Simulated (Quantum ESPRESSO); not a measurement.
# Si (I4/mmm) in Quantum ESPRESSO: phonons with LDA

Aim: the phonons of Si with LDA.

Everything below comes from runs of Quantum ESPRESSO 7.5. Logs are shortened: lines on timing, memory, paths and dates and some standing lists are left out, and cuts for length are marked.

### Step 1. The structure

It takes space group I4/mmm (No. 139, tetragonal). The conventional cell has a = 3.254 Å, b = 3.254 Å, c = 2.641 Å, α = 90.00°, β = 90.00°, γ = 90.00°. Around Si (site symmetry 4/mmm) lie 10 Si at 2.64 to 2.65 Å.

This isn't the form of Si at room conditions, which is diamond.

### Step 2. Phonons, LDA

File pw.in:

```
&CONTROL
  calculation = 'scf'
  prefix = 'pwscf'
  outdir = './tmp'
  pseudo_dir = './pseudo'
  tprnfor = .true.
  tstress = .true.
  disk_io = 'low'
/
&SYSTEM
  ibrav = 0
  celldm(1) = 8
  nat = 1
  ntyp = 1
  ecutwfc = 32
  nbnd = 7
  occupations = 'smearing'
  smearing = 'gaussian'
  degauss = 0.01469973
/
&ELECTRONS
  conv_thr = 2d-10
  electron_maxstep = 120
  mixing_beta = 0.5
/
ATOMIC_SPECIES
Si    28.0850 Si.upf
CELL_PARAMETERS alat
 -0.3843029557206   0.3843029557206   0.3118827263335
  0.3843029557206  -0.3843029557206   0.3118827263335
  0.3843029557206   0.3843029557206  -0.3118827263335
ATOMIC_POSITIONS crystal
Si     0.0000000000    0.0000000000    0.0000000000
K_POINTS automatic
13 13 13 0 0 0
```

File relax.in:

```
&CONTROL
  calculation = 'vc-relax'
  prefix = 'pwscf'
  outdir = './tmp'
  pseudo_dir = './pseudo'
  tprnfor = .true.
  tstress = .true.
  disk_io = 'low'
  nstep = 40
  forc_conv_thr = 0.0001
  etot_conv_thr = 1d-06
/
&SYSTEM
  ibrav = 0
  celldm(1) = 8
  nat = 1
  ntyp = 1
  ecutwfc = 32
  nbnd = 7
  occupations = 'smearing'
  smearing = 'gaussian'
  degauss = 0.01469973
/
&ELECTRONS
  conv_thr = 2d-10
  electron_maxstep = 120
  mixing_beta = 0.5
/
&IONS
  ion_dynamics = 'bfgs'
/
&CELL
  cell_dynamics = 'bfgs'
  press = 0
  press_conv_thr = 0.2
/
ATOMIC_SPECIES
Si    28.0850 Si.upf
CELL_PARAMETERS alat
 -0.3843029557206   0.3843029557206   0.3118827263335
  0.3843029557206  -0.3843029557206   0.3118827263335
  0.3843029557206   0.3843029557206  -0.3118827263335
ATOMIC_POSITIONS crystal
Si     0.0000000000    0.0000000000    0.0000000000
K_POINTS automatic
13 13 13 0 0 0
```

File scf2.in:

```
&CONTROL
  calculation = 'scf'
  prefix = 'pwscf'
  outdir = './tmp'
  pseudo_dir = './pseudo'
  tprnfor = .true.
  tstress = .true.
  disk_io = 'low'
/
&SYSTEM
  ibrav = 0
  celldm(1) = 8
  nat = 1
  ntyp = 1
  ecutwfc = 32
  nbnd = 7
  occupations = 'smearing'
  smearing = 'gaussian'
  degauss = 0.01469973
/
&ELECTRONS
  conv_thr = 1d-13
  electron_maxstep = 120
  mixing_beta = 0.5
  startingpot = 'file'
  startingwfc = 'file'
/
ATOMIC_SPECIES
Si    28.0850 Si.upf
CELL_PARAMETERS alat
 -0.3894207773486   0.3894207773486   0.3027062748775
  0.3894207773486  -0.3894207773486   0.3027062748775
  0.3894207773486   0.3894207773486  -0.3027062748775
ATOMIC_POSITIONS crystal
Si     0.0000000000    0.0000000000    0.0000000000
K_POINTS automatic
13 13 13 0 0 0
```

File ph.in:

```
phonons of Si
&INPUTPH
  prefix = 'pwscf'
  outdir = './tmp'
  tr2_ph = 1d-18
  fildyn = 'dyn'
  niter_ph = 90
  alpha_mix(1) = 0.4
/
0.6419790996 0.6419790996 0.8258831110
```

Potentials or basis: PseudoDojo 0.4.1 SR LDA standard.

Command:

```sh
$ OMP_NUM_THREADS=1 pw.x -in pw.in > pw.out
$ OMP_NUM_THREADS=1 pw.x -in relax.in > relax.out
$ OMP_NUM_THREADS=1 pw.x -in scf2.in > scf2.out
$ OMP_NUM_THREADS=1 ph.x -in ph.in > ph.out
```

pw.out:

```text
This program is part of the open-source Quantum ESPRESSO suite
     for quantum simulation of materials; please cite
[... 9 lines left out ...]
     --------------------
     sticks:   dense  smooth     PW     G-vecs:    dense   smooth      PW
     Sum         215     215     85                 2249     2249     529

     Using Slab Decomposition

     bravais-lattice index     =            0
     lattice parameter (alat)  =       8.0000  a.u.
     unit-cell volume          =      94.3341 (a.u.)^3
     number of atoms/cell      =            1
     number of atomic types    =            1
     number of electrons       =         4.00
     number of Kohn-Sham states=            7
     kinetic-energy cutoff     =      32.0000  Ry
     charge density cutoff     =     128.0000  Ry
     scf convergence threshold =      2.0E-10
     mixing beta               =       0.5000
     number of iterations used =            8  plain     mixing
     Exchange-correlation= SLA  PW   NOGX NOGC
                           (   1   4   0   0   0   0   0)

     celldm(1)=   8.000000  celldm(2)=   0.000000  celldm(3)=   0.000000
     celldm(4)=   0.000000  celldm(5)=   0.000000  celldm(6)=   0.000000

     crystal axes: (cart. coord. in units of alat)
               a(1) = (  -0.384303   0.384303   0.311883 )
               a(2) = (   0.384303  -0.384303   0.311883 )
               a(3) = (   0.384303   0.384303  -0.311883 )

     reciprocal axes: (cart. coord. in units 2 pi/alat)
               b(1) = (  0.000000  1.301057  1.603167 )
               b(2) = (  1.301057  0.000000  1.603167 )
               b(3) = (  1.301057  1.301057  0.000000 )

     PseudoPot. # 1 for Si read from file:
     Si.upf
     Pseudo is Norm-conserving + core correction, Zval =  4.0
     Generated using ONCVPSP code by D. R. Hamann
     Using radial grid of 1510 points,  6 beta functions with:
                l(1) =   0
                l(2) =   0
                l(3) =   1
                l(4) =   1
                l(5) =   2
                l(6) =   2

     atomic species   valence    mass     pseudopotential
     Si                4.00    28.08500     Si( 1.00)

     16 Sym. Ops., with inversion, found

   Cartesian axes

     site n.     atom                  positions (alat units)
         1        Si     tau(   1) = (   0.0000000   0.0000000   0.0000000  )

     number of k points=   196  Gaussian smearing, width (Ry)=  0.0147

     Number of k-points >= 100: set verbosity='high' to print them.

     Dense  grid:     2249 G-vectors     FFT dimensions: (  20,  20,  20)

     Initial potential from superposition of free atoms

     starting charge       3.9994, renormalised to       4.0000
     Starting wfcs are    4 randomized atomic wfcs +    3 random wfcs

     Self-consistent Calculation

     iteration #  1     ecut=    32.00 Ry     beta= 0.50
     Davidson diagonalization with overlap
     ethr =  1.00E-02,  avg # of iterations =  5.9

     Threshold (ethr) on eigenvalues was too large:
     Diagonalizing with lowered threshold

     Davidson diagonalization with overlap
     ethr =  1.03E-04,  avg # of iterations =  3.8

     total energy              =      -8.49563560 Ry
     estimated scf accuracy    <       0.00400605 Ry

     iteration #  2     ecut=    32.00 Ry     beta= 0.50
     Davidson diagonalization with overlap
     ethr =  1.00E-04,  avg # of iterations =  1.0

     total energy              =      -8.49541078 Ry
     estimated scf accuracy    <       0.00079290 Ry

     iteration #  3     ecut=    32.00 Ry     beta= 0.50
     Davidson diagonalization with overlap
     ethr =  1.98E-05,  avg # of iterations =  1.7

     total energy              =      -8.49545222 Ry
     estimated scf accuracy    <       0.00000519 Ry

     iteration #  4     ecut=    32.00 Ry     beta= 0.50
     Davidson diagonalization with overlap
     c_bands:  1 eigenvalues not converged
     c_bands:  1 eigenvalues not converged
     ethr =  1.30E-07,  avg # of iterations =  3.6

     total energy              =      -8.49545363 Ry
     estimated scf accuracy    <       0.00000001 Ry

     iteration #  5     ecut=    32.00 Ry     beta= 0.50
     Davidson diagonalization with overlap
     ethr =  3.25E-10,  avg # of iterations =  3.1

     total energy              =      -8.49545365 Ry
     estimated scf accuracy    <          1.5E-09 Ry

     iteration #  6     ecut=    32.00 Ry     beta= 0.50
     Davidson diagonalization with overlap
     ethr =  3.78E-11,  avg # of iterations =  1.2

     total energy              =      -8.49545365 Ry
     estimated scf accuracy    <          3.2E-10 Ry

     iteration #  7     ecut=    32.00 Ry     beta= 0.50
     Davidson diagonalization with overlap
     ethr =  8.07E-12,  avg # of iterations =  1.0

     End of self-consistent calculation

     Number of k-points >= 100: set verbosity='high' to print the bands.

     the Fermi energy is    10.9318 ev

!    total energy              =      -8.49545365 Ry
     estimated scf accuracy    <          2.3E-12 Ry
     smearing contrib. (-TS)   =      -0.00079746 Ry
     internal energy E=F+TS    =      -8.49465619 Ry

     The total energy is F=E-TS. E is the sum of the following terms:
     one-electron contribution =       4.77311128 Ry
     hartree contribution      =       0.03786154 Ry
     xc contribution           =      -3.17230216 Ry
     ewald contribution        =     -10.13332686 Ry

     convergence has been achieved in   7 iterations

     Forces acting on atoms (cartesian axes, Ry/au):

     atom    1 type  1   force =     0.00000000    0.00000000    0.00000000

     Total force =     0.000000     Total SCF correction =     0.000000

     Computing stress (Cartesian axis) and pressure

          total   stress  (Ry/bohr**3)                   (kbar)     P=       -4.83
   0.00002526   0.00000000   0.00000000            3.72        0.00        0.00
   0.00000000   0.00002526   0.00000000            0.00        3.72        0.00
   0.00000000  -0.00000000  -0.00014904            0.00       -0.00      -21.92

=------------------------------------------------------------------------------=
   JOB DONE.
=------------------------------------------------------------------------------=
```

Run time: 45 s. Hardware: 1 thread of Intel Xeon Platinum 8559C (Emerald Rapids), shared host; peak memory 0.09 GiB.

Results:

| Quantity | Value |
| --- | --- |
| Free energy | -115.5936 eV |
| Relaxed volume | 13.93 Å³/atom |
| Relaxed cell | a = 2.660 Å, b = 2.660 Å, c = 2.660 Å, α = 103.42°, β = 103.42°, γ = 122.41° |
| Space group after relaxing (to 0.05 Å) | I4/mmm (No. 139) |
| Pressure after relaxing | 0.0 GPa |
| Band gap on the k mesh | none (metal or under the smearing width) |
| Highest phonon frequency at the q point run | 251 cm⁻¹ |

Step by step:
```csv
step,energy change (eV),largest force (eV/Å),pressure (GPa),volume (Å³)
1,0.0000,0.0000,-0.48,13.98
2,-0.0008,0.0000,-0.25,13.94
3,-0.0019,0.0000,-0.11,13.93
4,-0.0033,0.0000,-0.02,13.92
5,-0.0046,0.0000,0.16,13.90
6,-0.0064,0.0000,0.30,13.89
7,-0.0068,0.0000,0.28,13.90
8,-0.0071,0.0000,0.16,13.91
9,-0.0071,0.0000,0.09,13.92
10,-0.0071,0.0000,0.02,13.93
```

Final structure:
```cif
data_structure
_symmetry_space_group_name_H-M 'P 1'
_symmetry_Int_Tables_number 1
_cell_length_a 2.6604
_cell_length_b 2.6604
_cell_length_c 2.6604
_cell_angle_alpha 103.416
_cell_angle_beta 103.416
_cell_angle_gamma 122.409
_cell_volume 13.93
loop_
_atom_site_label
_atom_site_type_symbol
_atom_site_fract_x
_atom_site_fract_y
_atom_site_fract_z
_atom_site_occupancy
Si1 Si 0.00000 0.00000 0.00000 1
```

Levels at points of the mesh, in eV from the Fermi level:
```csv
k point,band 1,band 2,band 3,band 4,band 5,band 6,band 7
"(0.00, 0.00, 0.00)",-14.75,9.03,9.47,9.47,12.27,14.36,15.92
```

Phonon frequencies in cm⁻¹ (negative: imaginary):
```tsv
q point	frequencies
(0.250, 0.250, 0.250)	185 185 251
```

Phonon modes at q = (0.250, 0.250, 0.250) in reciprocal lattice units:
| mode | symmetry | cm⁻¹ |
| --- | --- | --- |
| 1 | E | 185 |
| 2 | E | 185 |
| 3 | B_2 | 251 |

Caveat: the q point doesn't lie on the k mesh, which can shift a metal's frequencies strongly unless the mesh is converged.
